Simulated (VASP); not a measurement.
# TiSi (Cmmm) in VASP: a series of runs, part 3 of 3

VASP 6.6.1.

## Step 12: Single point, PBE (atoms moved at random, drawn with an rms of 0.05 Å)

INCAR

```
SYSTEM = TiSi
PREC     = Accurate       ! precision mode
ENCUT    = 520            ! plane-wave cutoff, eV
EDIFF    = 1E-7           ! SCF threshold, eV
ISMEAR   = -1             ! smearing method
SIGMA    = 0.05           ! smearing width, eV
LREAL    = .FALSE.        ! projectors in reciprocal space
LASPH    = .TRUE.         ! aspherical terms in the spheres
NELM     = 80             ! most SCF steps
ALGO     = Normal         ! electronic algorithm
ISIF     = 2              ! what is computed and relaxed
LWAVE    = .FALSE.        ! write WAVECAR
LCHARG   = .TRUE.         ! write CHGCAR
GGA      = PE             ! functional
LELF     = .TRUE.         ! ELF
LVHAR    = .TRUE.       
NBANDS   = 15             ! bands
```

KPOINTS

```
regular mesh
0
G
  10 10 7
  0 0 0
```

POSCAR

```
TiSi
1.0
    1.8161780000     -2.1176240000      0.0000000000
    1.8161780000      2.1176240000      0.0000000000
    0.0000000000      0.0000000000      3.8039340000
Ti Si
1 1
Direct
    0.4995610000      0.5087900000     -0.0065090000
    0.0071510000      0.0041520000      0.4894810000
```

Potentials or basis: VASP PAW PBE potentials, release 64 (Ti_sv, Si).

Launch:

```bash
$ cat potpaw_PBE.64/Ti_sv/POTCAR potpaw_PBE.64/Si/POTCAR > POTCAR
$ mpirun -np 1 vasp_std > vasp.out
```

OUTCAR:

```text
SYSTEM = TiSi
   PREC = Accurate
   ENCUT = 520
   EDIFF = 1E-7
   ISMEAR = -1
   LREAL = .FALSE.
   LASPH = .TRUE.
   NELM = 80
   ISIF = 2
   GGA = PE

 ion  position               nearest neighbor table
   1  0.500  0.509  0.993-   2 2.62   2 2.62   2 2.64   2 2.64   2 2.82   2 2.84   2 2.86   2 2.88

   2  0.007  0.004  0.489-   1 2.62   1 2.62   1 2.64   1 2.64   1 2.82   1 2.84   1 2.86   1 2.88

  LATTYP: Found a base centered orthorhombic cell.
 ALAT       =     3.6323560000
 B/A-ratio  =     1.1659782246
 C/A-ratio  =     1.0472360088

  Lattice vectors:

 A1 = (   1.8161780000,  -2.1176240000,   0.0000000000)
 A2 = (   1.8161780000,   2.1176240000,   0.0000000000)
 A3 = (   0.0000000000,   0.0000000000,   3.8039340000)

Analysis of symmetry for initial positions (statically):
=====================================================================
 Subroutine PRICEL returns:
 Original cell was already a primitive cell.

 Routine SETGRP: Setting up the symmetry group for a
 base centered orthorhombic supercell.

 Subroutine GETGRP returns: Found  1 space group operations
 (whereof  1 operations were pure point group operations)
 out of a pool of  8 trial point group operations.

The static configuration has the point symmetry C_1 .

Analysis of symmetry for dynamics (positions and initial velocities):
=====================================================================
 Subroutine PRICEL returns:
 Original cell was already a primitive cell.

 Routine SETGRP: Setting up the symmetry group for a
 base centered orthorhombic supercell.

 Subroutine GETGRP returns: Found  1 space group operations
 (whereof  1 operations were pure point group operations)
 out of a pool of  8 trial point group operations.

The dynamic configuration has the point symmetry C_1 .

 Subroutine INISYM returns: Found  1 space group operations
 (whereof  1 operations are pure point group operations),
 and found     1 'primitive' translations

----------------------------------------------------------------------------------------

                                     Primitive cell

  volume of cell :      29.2597

  direct lattice vectors                    reciprocal lattice vectors
     1.816178000 -2.117624000  0.000000000     0.275303412 -0.236113682  0.000000000
     1.816178000  2.117624000  0.000000000     0.275303412  0.236113682  0.000000000
     0.000000000  0.000000000  3.803934000     0.000000000  0.000000000  0.262885739

  length of vectors
     2.789773097  2.789773097  3.803934000     0.362686696  0.362686696  0.262885739

  position of ions in fractional coordinates (direct lattice)
     0.499561000  0.508790000  0.993491000
     0.007151000  0.004152000  0.489481000

  ion indices of the primitive-cell ions
   primitive index   ion index
                 1           1
                 2           2

----------------------------------------------------------------------------------------

 KPOINTS: regular mesh

Automatic generation of k-mesh.
 Grid dimensions read from file:
 generate k-points for:   10   10    7

 Generating k-lattice:

  Cartesian coordinates                     Fractional coordinates (reciprocal lattice)
     0.027530341 -0.023611368  0.000000000     0.100000000  0.000000000  0.000000000
     0.027530341  0.023611368  0.000000000     0.000000000  0.100000000  0.000000000
     0.000000000  0.000000000  0.037555106     0.000000000  0.000000000  0.142857143

  Length of vectors
     0.036268670  0.036268670  0.037555106

  Shift w.r.t. Gamma in fractional coordinates (k-lattice)
     0.000000000  0.000000000  0.000000000

 Subroutine IBZKPT returns following result:
 ===========================================

 Found    352 irreducible k-points:

 Following reciprocal coordinates:
            Coordinates               Weight
  0.000000  0.000000  0.000000      1.000000
  0.100000 -0.000000  0.000000      2.000000
 -0.000000  0.100000  0.000000      2.000000
  0.200000 -0.000000  0.000000      2.000000
 -0.000000  0.200000  0.000000      2.000000
  0.300000 -0.000000  0.000000      2.000000
[... 16 lines left out ...]
 -0.300000  0.100000  0.000000      2.000000
  0.100000 -0.300000  0.000000      2.000000
 [... further k-points ...]
   k-points           NKPTS =    352   k-points in BZ     NKDIM =    352   number of bands    NBANDS=     15
   number of dos      NEDOS =    301   number of ions     NIONS =      2
   total plane-waves  NPLWV =  16128
   dimension x,y,z NGX =    24 NGY =   24 NGZ =   28
   dimension x,y,z NGXF=    48 NGYF=   48 NGZF=   56
   ions per type =               1   1
   NGX,Y,Z   is equivalent  to a cutoff of  14.30, 14.30, 12.24 a.u.
   NGXF,Y,Z  is equivalent  to a cutoff of  28.60, 28.60, 24.47 a.u.
 SYSTEM =  TiSi
   PREC   = accura    normal or accurate (medium, high low for compatibility)
   ISTART =      0    job   : 0-new  1-cont  2-samecut
   ICHARG =      2    charge: 1-file 2-atom 10-const
   ISPIN  =      1    spin polarized calculation?
   LNONCOLLINEAR =      F non collinear calculations
   LSORBIT =      F    spin-orbit coupling
   LASPH  =      T    aspherical Exc in radial PAW
   ENCUT  =  520.0 eV  38.22 Ry    6.18 a.u.   5.19  5.19  7.07*2*pi/ulx,y,z
   NELM   =     80;   NELMIN=  2; NELMDL= -5     # of ELM steps
   EDIFF  = 0.1E-06   stopping-criterion for ELM
   LREAL  =      F    real-space projection
   EDIFFG = 0.1E-05   stopping-criterion for IOM
   NSW    =      0    number of steps for IOM
   IBRION =     -1    ionic relax: 0-MD 1-quasi-New 2-CG
   NFREE  =      0    steps in history (QN), initial steepest desc. (CG)
   ISIF   =      2    stress and relaxation
   ISYM   =      2    0-nonsym 1-usesym 2-fastsym
   POTIM  = 0.5000    time-step for ionic-motion
   TEBEG  =    0.0;   TEEND  =   0.0 temperature during run
   PSTRESS=    0.0 pullay stress
   NELECT =      16.0000    total number of electrons
   NUPDOWN=      -1.0000    fix difference up-down
   EMIN   =  10.00;   EMAX   =-10.00  energy-range for DOS
   EFERMI =   0.00;   METHOD = LEGACY
   ISMEAR =    -1;   SIGMA  =   0.05  broadening in eV -4-tet -1-fermi 0-gaus
   EFERMI_NEDOS =   21; number of points for ismear=-14 and -15
   IALGO  =     38    algorithm
   IMIX   =      4    mixing-type and parameters
     AMIX     =   0.40;   BMIX     =  1.00
     AMIX_MAG =   1.60;   BMIX_MAG =  1.00
  volume/ion in A,a.u.               =      14.63        98.73
  Fermi-wavevector in a.u.,A,eV,Ry     =   1.338725  2.529824 24.384157  1.792185
  Thomas-Fermi vector in A             =   2.467173
   LORBIT       =      0    0 simple, 1 ext, 2 COOP (PROOUT), +10 PAW based schemes
   GGA     = PE    functional components
[... 5 lines left out ...]
 non-spin polarized calculation
  energy-cutoff  :      520.00
  volume of cell :       29.26
 maximum number of plane-waves:       814
 NGX is ok and might be reduce to    24
   NGX = 11   NGY = 11   NGZ = 15

 number of electron      15.9999998 magnetization

 Free energy of the ion-electron system (eV)
  ---------------------------------------------------
  ext. energy  EPLUGINS =         0.00000000
  ---------------------------------------------------
  free energy    TOTEN  =       -14.32577829 eV

  energy without entropy =      -14.31697294  energy(sigma->0) =      -14.32137561

 E-fermi :  10.0833     XC(G=0): -11.7318

 val. band max:       10.0794480959   @ k =  -0.4000   0.2000   0.0000
 cond. band min:      10.0896828335   @ k =  -0.4000   0.2000   0.1429
 fundamental gap:      0.0102347377
 Fermi energy:        10.0833393746

 k-point     1 :       0.0000    0.0000    0.0000
  band No.  band energies     occupation
      1     -46.5997      2.00000
      2     -23.0069      2.00000
      3     -22.5948      2.00000
      4     -22.4866      2.00000
      5      -1.6011      2.00000
      6       7.7164      2.00000
      7       8.4489      2.00000
      8       8.9849      2.00000
      9      11.7702      0.00000
     10      12.4455      0.00000
     11      13.0179      0.00000
     12      15.2924      0.00000
     13      16.0874      0.00000
     14      16.4634      0.00000
     15      18.5580      0.00000
[... 397 lines left out ...]
 k-point    24 :       0.1000   -0.3000    0.0000
  band No.  band energies     occupation
      1     -46.5488      2.00000
      2     -22.9556      2.00000
      3     -22.8952      2.00000
      4     -22.5598      2.00000
      5       0.1539      2.00000
      6       7.3259      2.00000
      7       7.8412      2.00000
      8       9.1467      2.00000
      9      11.3204      0.00000
     10      11.7484      0.00000
     11      12.7188      0.00000
     12      13.8951      0.00000
     13      16.2687      0.00000
     14      17.1679      0.00000
     15      20.1533      0.00000

 [... further k-points ...]
[... 5 lines left out ...]
  --------------------------------------------------------------------------------------
  -------------------------------------------------------------------------------------
  Total       -0.0638325     -0.0268566      0.0994131      0.0002479      0.0051584     -0.0023438
  in kB       -3.4952841     -1.4705877      5.4435726      0.0135716      0.2824581     -0.1283395
  external PRESSURE =       0.1592336 kB  Pullay stress =       0.0000000 kB

 VOLUME and BASIS-vectors are now :
 -----------------------------------------------------------------------------
  energy-cutoff  :      520.00
  volume of cell :       29.26
      direct lattice vectors                 reciprocal lattice vectors
     1.816178000 -2.117624000  0.000000000     0.275303412 -0.236113682  0.000000000
     1.816178000  2.117624000  0.000000000     0.275303412  0.236113682  0.000000000
     0.000000000  0.000000000  3.803934000     0.000000000  0.000000000  0.262885739

 POSITION                                       TOTAL-FORCE (eV/Angst)
 -----------------------------------------------------------------------------------
      1.83134      0.01954      3.77917         0.032842     -0.026252     -0.128342
      0.02053     -0.00635      1.86195        -0.032842      0.026252      0.128342
 -----------------------------------------------------------------------------------
    total drift:                               -0.000016     -0.000028      0.000157

  FREE ENERGIE OF THE ION-ELECTRON SYSTEM (eV)
  ---------------------------------------------------
  free  energy   TOTEN  =       -14.3257782867 eV

  energy  without entropy=      -14.3169729416  energy(sigma->0) =      -14.32137561
```

Run time: 46 s. Hardware: 1 thread of Intel Xeon 6975P-C (Granite Rapids), shared host; peak memory 0.26 GiB.

What came out:

* Free energy: -14.3258 eV
* Pressure: 0.0 GPa
* Largest force: 0.135 eV/Å
* Band gap on the k mesh: none (metal or under the smearing width)

Forces on the atoms (eV/Å):
```
Ti   0.033 -0.026 -0.128
Si  -0.033  0.026  0.128
```

Stress tensor (GPa, compression positive):
```
-0.35  0.00 -0.01
 0.00 -0.15  0.03
-0.01  0.03  0.54
```

## Step 13: Equation of state, PBE, 13.75 Å³/atom (volume scaled by 0.94)

INCAR

```
SYSTEM = TiSi
PREC = Accurate
ENCUT = 520
EDIFF = 1E-7
ISMEAR = -1
SIGMA = 0.05
LREAL = .FALSE.
LASPH = .TRUE.
NELM = 100
ALGO = Normal
ISIF = 2
LWAVE = .FALSE.
LCHARG = .FALSE.
GGA = PE
NBANDS = 15
```

KPOINTS

```
Automatic mesh
0
G
  10 10 7
  0 0 0
```

POSCAR

```
TiSi
1.0
    1.7791027398     -2.0743950539      0.0000000000
    1.7791027398      2.0743950539      0.0000000000
    0.0000000000      0.0000000000      3.7262809049
Ti Si
1 1
Direct
    0.5000000000      0.5000000000      0.0000000000
    0.0000000000      0.0000000000      0.5000000000
```

Launch:

```bash
$ cat potpaw_PBE.64/Ti_sv/POTCAR potpaw_PBE.64/Si/POTCAR > POTCAR
$ mpirun -np 1 vasp_std > vasp.out
```

It took 18 s on 1 thread of Intel Xeon 6975P-C (Granite Rapids), shared host; peak memory 0.17 GiB.

Results (log left out):

```
Free energy            : -14.2771 eV
Pressure               : 9.5 GPa
Band gap on the k mesh : none (metal or under the smearing width)
```

## Step 14: Equation of state, PBE, 14.04 Å³/atom (volume scaled by 0.96)

INCAR

```
SYSTEM = TiSi
  PREC = Accurate
  ENCUT = 520
  EDIFF = 1E-7
  ISMEAR = -1
  SIGMA = 0.05
  LREAL = .False.
  LASPH = .True.
  NELM = 60
  ALGO = Normal
  ISIF = 2
  LWAVE = .False.
  LCHARG = .False.
  GGA = PE
  NBANDS = 15
```

KPOINTS

```
Automatic mesh
0
Gamma
  10 10 7
  0 0 0
```

POSCAR

```
TiSi
1.0
    1.7916320451     -2.0890039511      0.0000000000
    1.7916320451      2.0890039511      0.0000000000
    0.0000000000      0.0000000000      3.7525231843
Ti Si
1 1
Direct
    0.5000000000      0.5000000000      0.0000000000
    0.0000000000      0.0000000000      0.5000000000
```

Launch:

```bash
$ cat potpaw_PBE.64/Ti_sv/POTCAR potpaw_PBE.64/Si/POTCAR > POTCAR
$ mpirun -np 1 vasp_std > vasp.out
```

Wall time 21 s (1 thread of Intel Xeon 6975P-C (Granite Rapids), shared host); peak memory 0.17 GiB.

It converged, with:

| Item | Value |
| --- | --- |
| Free energy | -14.3056 eV |
| Pressure | 6.0 GPa |
| Band gap on the k mesh | none (metal or under the smearing width) |

## Step 15: Equation of state, PBE, 14.34 Å³/atom (volume scaled by 0.98)

INCAR

```
SYSTEM = TiSi
PREC     = Accurate       ! precision mode
ENCUT    = 520            ! plane-wave cutoff, eV
EDIFF    = 1E-7           ! SCF threshold, eV
ISMEAR   = -1             ! smearing method
SIGMA    = 0.05           ! smearing width, eV
LREAL    = .False.        ! projectors in reciprocal space
LASPH    = .True.         ! aspherical terms in the spheres
NELM     = 80             ! most SCF steps
ALGO     = Normal         ! electronic algorithm
ISIF     = 2              ! what is computed and relaxed
LWAVE    = .False.        ! write WAVECAR
LCHARG   = .False.        ! write CHGCAR
GGA      = PE             ! functional
NBANDS   = 15             ! bands
```

KPOINTS

```
regular mesh
0
Gamma
  10 10 7
  0 0 0
```

POSCAR

```
TiSi
1.0
    1.8039885186     -2.1034113302      0.0000000000
    1.8039885186      2.1034113302      0.0000000000
    0.0000000000      0.0000000000      3.7784034724
Ti Si
1 1
Direct
    0.5000000000      0.5000000000      0.0000000000
    0.0000000000      0.0000000000      0.5000000000
```

Potentials or basis: VASP PAW PBE potentials, release 64 (Ti_sv, Si).

Launch:

```bash
$ cat potpaw_PBE.64/Ti_sv/POTCAR potpaw_PBE.64/Si/POTCAR > POTCAR
$ mpirun -np 1 vasp_std > vasp.out
```

It took 17 s on 1 thread of Intel Xeon 6975P-C (Granite Rapids), shared host; peak memory 0.18 GiB.

It converged, with:

```
Free energy            : -14.3219 eV
Pressure               : 2.9 GPa
Band gap on the k mesh : none (metal or under the smearing width)
```

## Step 16: Equation of state, PBE, 14.92 Å³/atom (volume scaled by 1.02)

INCAR

```
PREC = Accurate
ENCUT = 520
EDIFF = 1E-7
ISMEAR = -1
SIGMA = 0.05
LREAL = F
LASPH = T
NELM = 80
ALGO = Normal
ISIF = 2
LWAVE = F
LCHARG = F
GGA = PE
NBANDS = 15
```

KPOINTS

```
Automatic mesh
0
Gamma
  10 10 7
```

POSCAR

```
TiSi
1.0
    1.8282060194     -2.1316484087      0.0000000000
    1.8282060194      2.1316484087      0.0000000000
    0.0000000000      0.0000000000      3.8291263501
Ti Si
1 1
Direct
    0.5000000000      0.5000000000      0.0000000000
    0.0000000000      0.0000000000      0.5000000000
```

Launch:

```bash
$ cat potpaw_PBE.64/Ti_sv/POTCAR potpaw_PBE.64/Si/POTCAR > POTCAR
$ mpirun -np 1 vasp_std > vasp.out
```

Wall time 18 s (1 thread of Intel Xeon 6975P-C (Granite Rapids), shared host); peak memory 0.18 GiB.

It converged, with:

```yaml
Free_energy: -14.3225 eV
Pressure: -2.6 GPa
Band_gap_on_the_k_mesh: none (metal or under the smearing width)
```

## Step 17: Equation of state, PBE, 15.22 Å³/atom (volume scaled by 1.04)

INCAR

```
ALGO = Normal
EDIFF = 1E-7
ENCUT = 520
GGA = PE
ISIF = 2
ISMEAR = -1
LASPH = True
LCHARG = False
LREAL = False
LWAVE = False
NBANDS = 15
NELM = 100
PREC = Accurate
SIGMA = 0.05
```

KPOINTS

```
k-points
0
Gamma
  10 10 7
```

POSCAR

```
TiSi
1.0
    1.8400778197     -2.1454906694      0.0000000000
    1.8400778197      2.1454906694      0.0000000000
    0.0000000000      0.0000000000      3.8539915036
Ti Si
1 1
Direct
    0.5000000000      0.5000000000      0.0000000000
    0.0000000000      0.0000000000      0.5000000000
```

Launch:

```bash
$ cat potpaw_PBE.64/Ti_sv/POTCAR potpaw_PBE.64/Si/POTCAR > POTCAR
$ mpirun -np 1 vasp_std > vasp.out
```

Wall time 18 s (1 thread of Intel Xeon 6975P-C (Granite Rapids), shared host); peak memory 0.18 GiB.

It converged, with:

```yaml
Free_energy: -14.3087 eV
Pressure: -5.0 GPa
Band_gap_on_the_k_mesh: none (metal or under the smearing width)
```

## Step 18: Equation of state, PBE, 15.51 Å³/atom (volume scaled by 1.06)

INCAR

```
ALGO     = Normal         # electronic algorithm
EDIFF    = 1E-7           # SCF threshold, eV
ENCUT    = 520            # plane-wave cutoff, eV
GGA      = PE             # functional
ISIF     = 2              # what is computed and relaxed
ISMEAR   = -1             # smearing method
LASPH    = True           # aspherical terms in the spheres
LCHARG   = False          # write CHGCAR
LREAL    = False          # projectors in reciprocal space
LWAVE    = False          # write WAVECAR
NBANDS   = 15             # bands
NELM     = 100            # most SCF steps
PREC     = Accurate       # precision mode
SIGMA    = 0.05           # smearing width, eV
```

KPOINTS is that of step 17.

POSCAR

```
TiSi
1.0
    1.8517983766     -2.1591565835      0.0000000000
    1.8517983766      2.1591565835      0.0000000000
    0.0000000000      0.0000000000      3.8785398820
Ti Si
1 1
Direct
    0.5000000000      0.5000000000      0.0000000000
    0.0000000000      0.0000000000      0.5000000000
```

Potentials or basis: VASP PAW PBE potentials, release 64 (Ti_sv, Si).

Launch:

```bash
$ cat potpaw_PBE.64/Ti_sv/POTCAR potpaw_PBE.64/Si/POTCAR > POTCAR
$ mpirun -np 1 vasp_std > vasp.out
```

It took 17 s on 1 thread of Intel Xeon 6975P-C (Granite Rapids), shared host; peak memory 0.18 GiB.

The run converged. Its results:

```
Free energy            : -14.2867 eV
Pressure               : -7.1 GPa
Band gap on the k mesh : none (metal or under the smearing width)
```

## Step 19: Equation of state, PBE

No new run: the results of the series are fitted here.

What came out:

* Equilibrium volume: 14.63 Å³/atom
* Bulk modulus at fixed shape and positions: 137 GPa
* Pressure derivative of the bulk modulus: 3.9

Energy against volume, from the lowest point:
```csv
volume (Å³/atom),energy (meV/atom)
13.752,25.05
14.045,10.81
14.337,2.64
14.630,0.00
14.922,2.37
15.215,9.26
15.508,20.25
```

Caveat: the cell was scaled at fixed shape and fractional positions, which overstates the stiffness of a crystal with free parameters, most of all of layers and chains.

## Step 20: Overview

```tsv
task	level	cell	ladder	gap on the mesh (eV)	pressure (GPa)	V0 of scaled cells (Å³/atom)	B0 (GPa)	largest force (eV/Å)
single point	PBEsol	as given	free	none	-4.3	-	-	-
single point	PBEsol	atoms moved at random, drawn with an rms of 0.05 Å	free	none	-4.2	-	-	0.13
equation of state	PBEsol	as given	free	-	-	14.19	146	-
single point	PBE	as given	-	none	0.0	-	-	-
single point	PBE	atoms moved at random, drawn with an rms of 0.05 Å	-	none	0.0	-	-	0.14
equation of state	PBE	as given	-	-	-	14.63	137	-
```

Alike in all rows: potentials or basis VASP PAW PBE potentials, release 64 (Ti_sv, Si); no spin polarisation; k mesh 10 × 10 × 7; cutoff (eV) 520; smearing fermi-dirac 0.05 eV.

Caveats: the PAW data sets were made with another functional, which shifts forces and pressure a little (some runs); the cell was scaled at fixed shape and fractional positions, which overstates the stiffness of a crystal with free parameters, most of all of layers and chains (some runs).

Absolute energies hang on the potentials; compare differences alone.
